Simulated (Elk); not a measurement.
Turning relativity up and down in Te2Pt

```
CELL_PARAMETERS angstrom
4.01000 0.00000 0.00000
-2.00500 3.47276 0.00000
0.00000 0.00000 5.20100
ATOMIC_POSITIONS crystal
Te 0.33333 0.66667 0.25000
Te 0.66667 0.33333 0.75000
Pt 0.00000 0.00000 0.00000
```

The cell is entry 9009116 of the Crystallography Open Database, unrelaxed; the entry departs somewhat from later or room-temperature determinations.

Computed with Elk 11.2.3 (with local patches); functional PBEsol, scalar-relativistic. Settings: a Γ-centred 9×9×6 k mesh, Fermi–Dirac smearing of 0.054 eV, R·Kmax = 7.5, lmax = 8, sphere radii Te 2.29, Pt 2.47 bohr, no spin polarisation. Methods: all-electron APW+lo with Dirac cores.

Spin–orbit coupling is left out of the bands (the Dirac cores keep it), which matters for the heavy atoms. Elk's basis wasn't converged run by run.

The speed of light is multiplied by the factor in the first column at a fixed cell: 100 is the non-relativistic limit, and factors under 1 make relativity stronger than in nature. Core levels are depths below the Fermi level (valence top where gapped); d and s states are counted within 12 eV under the Fermi level.

```
c/c0  N(EF), interpolated DOS (states/eV/atom)  Pt 5s (eV)  Pt 4p splitting (eV)  centre of filled d (eV)  filled s in the sphere (e)  sphere electrons − Z, Pt
0.75                                      0.24       128.0                207.99                    -3.74                        0.73                    -1.445
   1                                      0.27        99.4                 90.58                    -4.28                        0.44                    -1.466
   2                                      0.32        81.7                 18.58                    -4.74                        0.31                    -1.436
   3                                      0.33        79.1                     ?                    -4.83                        0.30                    -1.428
 100                                      0.34        77.1                  0.01                    -4.89                        0.29                    -1.420
```

Question: Give the missing entry: row "3", column "Pt 4p splitting (eV)".

Answer: 7.99.

Question: How does the Pt 4p splitting scale with c?

Answer: From c/c0 = 0.75 to 3 it falls from 207.99 to 7.99 eV, a power of c^-2.35. First-order theory gives c^−2; the excess comes from higher orders in (Z/c)², which pull the p1/2 state in.

Run times: 5 timed runs behind this (inputs of 3 atoms) took 1.9 to 2 min of wall time each (median 1.9 min), on one thread of Arm Neoverse N1. Launch command: `OMP_NUM_THREADS=1 elk`. The hosts were shared with other jobs.
